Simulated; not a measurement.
EuZn2P2:

```
Eu Zn P
1.0
     4.06419    0.00000    0.00000
    -2.03209    3.51969    0.00000
     0.00000    0.00000    6.91073
Eu Zn P
1 2 2
Direct
  0.00000 0.00000 0.00000
  0.33333 0.66667 0.63406
  0.66667 0.33333 0.36594
  0.33333 0.66667 0.27023
  0.66667 0.33333 0.72977
```

The cell is a database's computed one.

Base run:

- Program: an electronic-structure code
- Functional: PBE
- Potentials or basis: built-in PAW
- Cutoff: 420 eV (not typed: the program's choice for these potentials)
- k mesh: 6 × 6 × 4
- Occupations: fermi-dirac, width 0.05 eV
- Spin: collinear spin, ferromagnetic start
- Starting moments: [7.0, 0.0, 0.0, 0.0, 0.0] μB
- Fixed moment: 7 μB

Its results: pressure 0.5 GPa; site moments Eu +6.73; Zn +0.00; P -0.02 μB; largest force 0.201 eV/Å.

The run is repeated on the same cell with these changes: fixed moment from 7 μB to 10.5 μB; moments at the start from [7.0, 0.0, 0.0, 0.0, 0.0] to [10.5, 0.0, 0.0, 0.0, 0.0]. What comes out?

Pressure 4.7 GPa; site moments Eu +7.08; Zn +0.18; P +0.49 μB; largest force 0.655 eV/Å.

Caveats: the total moment is fixed, so each spin has its own Fermi level; a cell with one magnetic atom can't hold antiferromagnetic order, which such compounds often take; the thresholds are loose for stress.

Cost: of two timed runs behind this (PBE single point; inputs of 5 atoms), the shorter took 2.8 s of wall time and the longer 3.1 s, on 2 threads of AMD EPYC 9R45 (Zen 5). Launch command: `dft run input.yaml --threads 2 --pin off --max-ram 5632MiB --backend cpu --events-out ev --progress --plain --runs-dir out`. The hosts were shared, and the program was a development build.
